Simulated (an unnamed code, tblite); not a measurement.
# Ba₂HfS₄ with GFN2-xTB from a Python script

These are simulated results from tblite 0.8.0, not measurements. The cell began as a database structure and was relaxed with r2SCAN in plane waves (unnamed code). It may be hypothetical. All runs are without spin polarisation.

The symmetry is I4/mmm (No. 139, tetragonal); a = 4.947 Å, c = 15.800 Å in the conventional setting, 27.62 Å³ an atom. Ba has 9 S at 3.09–3.51 Å; Hf has 6 S at 2.47–2.56 Å; S has 2 Hf at 2.47 Å and 4 Ba at 3.34 Å; S has 1 Hf at 2.56 Å and 5 Ba at 3.09–3.51 Å.

tblite solves periodic systems at the zone centre alone, so the script builds a cluster of 2×2×1 conventional cells (56 atoms), which folds in a coarse mesh of k points.

The script, run.py:

```python
import json
from ase import Atoms
from ase.build import make_supercell
from ase.units import Bohr, GPa, Hartree
from tblite.interface import Calculator

atoms = Atoms(['Ba', 'Ba', 'Hf', 'S', 'S', 'S', 'S'],
              cell=[[-2.47339975, 2.47339975, 7.89995665], [2.47339975, -2.47339975, 7.89995665], [2.47339975, 2.47339975, -7.89995665]],
              scaled_positions=[[0.357828356, 0.357828356, 0.0], [0.642171644, 0.642171644, 0.0], [0.0, 0.0, 0.0], [0.5, 0.0, 0.5], [0.0, 0.5, 0.5], [0.837887848, 0.837887848, 0.0], [0.162112152, 0.162112152, 0.0]],
              pbc=True)
cluster = make_supercell(atoms, [[0, 2, 2], [2, 0, 2], [1, 1, 0]])
calc = Calculator('GFN2-xTB', cluster.numbers, cluster.positions / Bohr, lattice=cluster.cell[:] / Bohr, periodic=cluster.pbc)
calc.set('temperature', 0.02 / Hartree)
calc.set('max-iter', 150)
res = calc.singlepoint()
levels = res.get('orbital-energies') * Hartree
nv = round(res.get('orbital-occupations').sum() / 2)
cells = len(cluster) // len(atoms)
out = {'energy_per_cell': res.get('energy') * Hartree / cells, 'homo': levels[nv - 1], 'lumo': levels[nv],
       'stress': (-res.get('virial') * Hartree / cluster.get_volume() / GPa).tolist(), 'charges': res.get('charges')[:len(atoms)].tolist(), 'electrons': 2 * nv / cells}
json.dump(out, open('results.json', 'w'))
for key, value in out.items():
    print(key, value)
```

Command: `python run.py`.

Output:

```
------------------------------------------------------------
  cycle        total energy    energy error   density error
------------------------------------------------------------
      1     -116.1354010645  -1.1639236E+02   5.5015902E-01
      2     -125.5217569347  -9.3863559E+00   7.2896417E-01
      3     -126.4967481112  -9.7499118E-01   1.8834721E-01
      4     -126.3641181039   1.3263001E-01   8.6540439E-01
      5     -121.2542091416   5.1099090E+00   4.4670647E-01
      6     -124.7318837776  -3.4776746E+00   1.8846608E-01
      7     -126.3079228928  -1.5760391E+00   2.6243303E-01
      8     -126.7166300434  -4.0870715E-01   1.6125345E-01
      9     -126.9749914264  -2.5836138E-01   2.2842260E-01
     10     -126.7332088550   2.4178257E-01   1.8746885E-01
     11     -126.8642486866  -1.3103983E-01   1.4189278E-01
     12     -126.9473176612  -8.3068975E-02   1.4515517E-01
     13     -126.9576777163  -1.0360055E-02   1.4892437E-01
     14     -126.9710733836  -1.3395667E-02   1.3373489E-01
     15     -126.8539605281   1.1711286E-01   1.7036794E-01
     16     -126.8979685156  -4.4007987E-02   1.9777189E-01
     17     -126.8232348249   7.4733691E-02   2.2260000E-01
     18     -126.8507242102  -2.7489385E-02   2.1021765E-01
     19     -126.8689255618  -1.8201352E-02   1.6018485E-01
     20     -126.9953096217  -1.2638406E-01   2.6692512E-02
     21     -126.9851580694   1.0151552E-02   1.3148511E-01
     22     -126.9874935569  -2.3354874E-03   1.1843483E-01
     23     -126.9874225505   7.1006392E-05   1.1345971E-01
     24     -126.9927970140  -5.3744635E-03   9.8100241E-02
     25     -126.9948489935  -2.0519795E-03   9.0391511E-02
     26     -126.9950987698  -2.4977629E-04   8.4638399E-02
     27     -126.9951394988  -4.0729061E-05   8.2300115E-02
     28     -126.9962513682  -1.1118694E-03   6.8373854E-02
     29     -126.9994646062  -3.2132380E-03   1.7568214E-02
     30     -126.9987858417   6.7876457E-04   2.1799615E-02
     31     -127.0008273174  -2.0414758E-03   5.1878741E-02
     32     -126.9967064530   4.1208644E-03   8.0883889E-02
     33     -126.9978745564  -1.1681034E-03   7.2923101E-02
     34     -127.0000432228  -2.1686664E-03   5.6486307E-02
     35     -127.0015606622  -1.5174394E-03   4.1861134E-02
     36     -127.0010857290   4.7493319E-04   4.7810678E-02
     37     -127.0023926624  -1.3069333E-03   2.7508892E-02
     38     -127.0023451138   4.7548516E-05   2.9813014E-02
     39     -127.0014144630   9.3065087E-04   4.5486623E-02
     40     -127.0010953613   3.1910172E-04   4.9026650E-02
     41     -126.9999098610   1.1855003E-03   5.9725367E-02
     42     -127.0021658034  -2.2559424E-03   3.6648030E-02
     43     -127.0030810070  -9.1520368E-04   6.9714975E-03
     44     -127.0027869310   2.9407607E-04   2.6877419E-02
     45     -127.0027170125   6.9918451E-05   2.8358322E-02
     46     -127.0019148284   8.0218408E-04   4.0569333E-02
     47     -127.0033210263  -1.4061978E-03   4.2279713E-03
     48     -127.0033189599   2.0663180E-06   1.2535680E-02
     49     -127.0033323752  -1.3415303E-05   1.1675804E-02
     50     -127.0031644297   1.6794557E-04   1.8387417E-02
     51     -127.0033458045  -1.8137482E-04   2.0874110E-03
     52     -127.0032953355   5.0468945E-05   5.4625377E-03
     53     -127.0033932921  -9.7956586E-05   1.5572091E-03
     54     -127.0033942350  -9.4282530E-07   1.5550659E-03
     55     -127.0034203226  -2.6087619E-05   5.7131857E-03
     56     -127.0034301722  -9.8496211E-06   3.0926660E-03
     57     -127.0034311985  -1.0263374E-06   2.4446788E-03
     58     -127.0034216815   9.5170600E-06   1.4155626E-03
     59     -127.0034279215  -6.2399886E-06   2.0863353E-03
     60     -127.0034339772  -6.0557491E-06   1.8466418E-03
     61     -127.0034335277   4.4955547E-07   1.9032339E-03
     62     -127.0034117539   2.1773767E-05   2.6290726E-03
     63     -127.0034419857  -3.0231792E-05   1.0651546E-03
     64     -127.0034440687  -2.0829912E-06   3.3843137E-03
     65     -127.0034453212  -1.2525653E-06   3.2358823E-03
     66     -127.0033973628   4.7958465E-05   7.6134746E-03
     67     -127.0034596016  -6.2238871E-05   6.4534333E-04
     68     -127.0034420569   1.7544713E-05   2.8362587E-03
     69     -127.0034569695  -1.4912542E-05   2.6394891E-03
     70     -127.0034619155  -4.9460112E-06   4.4406324E-04
     71     -127.0034624783  -5.6284830E-07   4.2011274E-04
     72     -127.0034607459   1.7323919E-06   1.0819277E-03
     73     -127.0034654290  -4.6830761E-06   3.9645544E-04
     74     -127.0034665728  -1.1438225E-06   1.1392677E-03
     75     -127.0034665007   7.2156951E-08   1.1618444E-03
     76     -127.0034651149   1.3857994E-06   1.6576349E-03
     77     -127.0034684124  -3.2975121E-06   5.4561506E-04
     78     -127.0034685942  -1.8177070E-07   3.0959935E-04
     79     -127.0034685653   2.8831849E-08   1.6205538E-04
     80     -127.0034684891   7.6214462E-08   2.5007059E-04
     81     -127.0034688102  -3.2113068E-07   2.4964283E-04
     82     -127.0034688844  -7.4196791E-08   2.9886168E-04
     83     -127.0034686268   2.5763303E-07   5.9584565E-04
     84     -127.0034688989  -2.7208647E-07   3.6034393E-04
     85     -127.0034690027  -1.0383246E-07   1.3982910E-04
     86     -127.0034689928   9.9517337E-09   1.1537404E-04
     87     -127.0034689214   7.1421056E-08   2.1172222E-04
     88     -127.0034687514   1.6994298E-07   3.9441970E-04
     89     -127.0034690164  -2.6502278E-07   1.6034510E-04
     90     -127.0034689907   2.5773019E-08   4.1360438E-04
     91     -127.0034690968  -1.0610550E-07   2.5967367E-04
     92     -127.0034689087   1.8804485E-07   4.9342018E-04
     93     -127.0034690435  -1.3478720E-07   3.5858060E-04
     94     -127.0034691717  -1.2817854E-07   1.1614615E-04
     95     -127.0034691715   1.7001867E-10   1.1626802E-04
     96     -127.0034691197   5.1829048E-08   1.7859589E-04
     97     -127.0034691746  -5.4864600E-08   5.3977293E-05
     98     -127.0034691046   6.9942971E-08   1.9616476E-04
     99     -127.0034691779  -7.3282493E-08   1.6440048E-04
    100     -127.0034691095   6.8431618E-08   3.0945904E-04
    101     -127.0034691278  -1.8298266E-08   2.7947717E-04
    102     -127.0034691160   1.1722932E-08   2.9862291E-04
    103     -127.0034691941  -7.8083531E-08   3.3636179E-05
    104     -127.0034691888   5.3700688E-09   1.0719131E-04
    105     -127.0034691585   3.0232414E-08   2.0354457E-04
    106     -127.0034691834  -2.4856618E-08   9.4728662E-05
    107     -127.0034691529   3.0485566E-08   1.4299407E-04
    108     -127.0034691446   8.2878273E-09   1.6081169E-04
    109     -127.0034690919   5.2730428E-08   2.4675621E-04
    110     -127.0034691486  -5.6687767E-08   1.4731656E-04
    111     -127.0034691498  -1.2112196E-09   1.4408384E-04
    112     -127.0034691591  -9.3486676E-09   1.1207752E-04
    113     -127.0034691416   1.7510885E-08   1.6056294E-04
    114     -127.0034691459  -4.2815742E-09   1.4527490E-04
    115     -127.0034689647   1.8118781E-07   3.9176687E-04
    116     -127.0034689023   6.2421790E-08   4.4639680E-04
    117     -127.0034691786  -2.7627426E-07   5.8339624E-05
    118     -127.0034691841  -5.5224518E-09   7.1900243E-05
    119     -127.0034691878  -3.7633612E-09   3.5875290E-05
    120     -127.0034691861   1.7444819E-09   6.9093189E-05
    121     -127.0034691852   8.8995478E-10   7.9500638E-05
    122     -127.0034690552   1.2999264E-07   3.2302616E-04
    123     -127.0034691554  -1.0014845E-07   1.8452759E-04
    124     -127.0034691887  -3.3299486E-08   1.2249438E-04
    125     -127.0034692101  -2.1485889E-08   7.0151258E-05
    126     -127.0034692132  -3.0102996E-09   5.5436992E-05
    127     -127.0034692190  -5.8749237E-09   4.9877871E-05
    128     -127.0034692222  -3.1567424E-09   6.2262068E-05
    129     -127.0034692156   6.6207093E-09   9.7063134E-05
    130     -127.0034692234  -7.8613311E-09   5.4704748E-05
    131     -127.0034692256  -2.1915838E-09   3.4120714E-05
    132     -127.0034692252   3.7761083E-10   3.5947184E-05
    133     -127.0034692253  -5.3901772E-11   3.3800386E-05
    134     -127.0034692234   1.8683437E-09   5.0909424E-05
    135     -127.0034692255  -2.1180142E-09   2.7546599E-05
    136     -127.0034692266  -1.1029613E-09   8.3518191E-06
------------------------------------------------------------

energy_per_cell -431.9925534450243
homo -10.556212877038533
lumo -10.556212877023489
stress [[1.1965247988703078, 1.0264604169987057e-06, 8.242743195072191e-07], [1.026460416968405e-06, 1.19652479886844, 8.256218711509374e-07], [8.242743194965189e-07, 8.256218711364265e-07, -3.9476360767501975]]
charges [0.7110258880340548, 0.7110209447609965, 1.1314366476199735, -0.6861467578745664, -0.6861467254685566, -0.5905820170689979, -0.5905838775972321]
electrons 32.0
```

The cycle table is in hartree for the whole cluster, and the lines after it are in eV (the energy for one cell). The printed stress is in GPa and positive in compression, and the pressure is its mean diagonal.

GFN2-xTB gives no gap at the points read. On the same cell, plane-wave PBE (unnamed code, 8×8×8 k points and the special points) gives a gap of 0.86 eV and r2SCAN a gap of 1.18 eV; on shared hosts these took about 34 and 74 core-seconds on the 7-atom cell. Spin-orbit coupling, left out in all these runs, can cut or reorder the gap by tenths of an eV, up to about 1 eV with Pb or Bi. This method closes a gap that PBE finds, a failure in kind.

The pressure on this cell is -0.5 GPa (positive in compression).

xTB was fitted mostly to molecules, and a small cluster samples few k points, so gaps, pressures and kinks along a curve can be far from a solid's.

No spin-orbit coupling is included; it can move band edges with weight on the heavy atoms by tenths of an eV.
